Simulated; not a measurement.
## One atom moved over a plane in YN

The calculation used DFT PBEsol, scalar-relativistic, plane waves, PAW. Cutoff 420 eV, Γ-centred 9×9×6 k-points, Gaussian smearing of 0.05 eV. No spin polarisation. Energies are free energies at this smearing, counted from the undisturbed cell; pressure is positive in compression.

The starting cell (as given, not relaxed at this level; it stands at -4.9 GPa; this form isn't the usual structure):

```
Y N
1.0
     4.03987    0.00000    0.00000
    -2.01994    3.49863    0.00000
     0.00000    0.00000    4.92983
Y N
2 2
Cartesian
  0.0000 2.3324 3.6974
  2.0199 1.1662 1.2325
  0.0000 2.3324 1.2325
  2.0199 1.1662 3.6974
```

Atom 1 (Y) is moved by p along (1.000, 0.000, 0.000) and q along (0.000, 0.000, 1.000) (Å), all else fixed. Points are written (p, q).

Energy above the undisturbed cell in eV/cell (a dash: not computed):

```
 p \ q  -0.600  -0.300  0.000  0.300  0.600
-0.600    4.13    2.54   2.19   2.54   4.13
-0.300    3.01       –   0.48      –   3.01
 0.000    2.70    0.48   0.00   0.48   2.70
 0.300    3.01       –   0.48      –   3.01
 0.600    4.13    2.54   2.19   2.54   4.13
```

Pressure in GPa:

```csv
p \ q,-0.600,-0.300,0.000,0.300,0.600
-0.600,14.4,8.1,6.8,8.1,14.4
-0.300,11.3,–,-2.1,–,11.3
0.000,10.4,-1.7,-4.9,-1.7,10.4
0.300,11.3,–,-2.1,–,11.3
0.600,14.4,8.1,6.8,8.1,14.4
```

Gap on the k-mesh in eV:

```
 p \ q  -0.600  -0.300  0.000  0.300  0.600
-0.600    1.15    1.63   1.30   1.63   1.15
-0.300    1.30       –   1.04      –   1.30
 0.000    1.36    1.27   0.66   1.27   1.36
 0.300    1.30       –   1.04      –   1.30
 0.600    1.15    1.63   1.30   1.63   1.15
```

Run times: 8 of the runs behind this (PBEsol single point; inputs of 4 atoms) took 2.8 to 24 s of wall time each (median 16 s), on one thread (processor not recorded). The program was a development build.
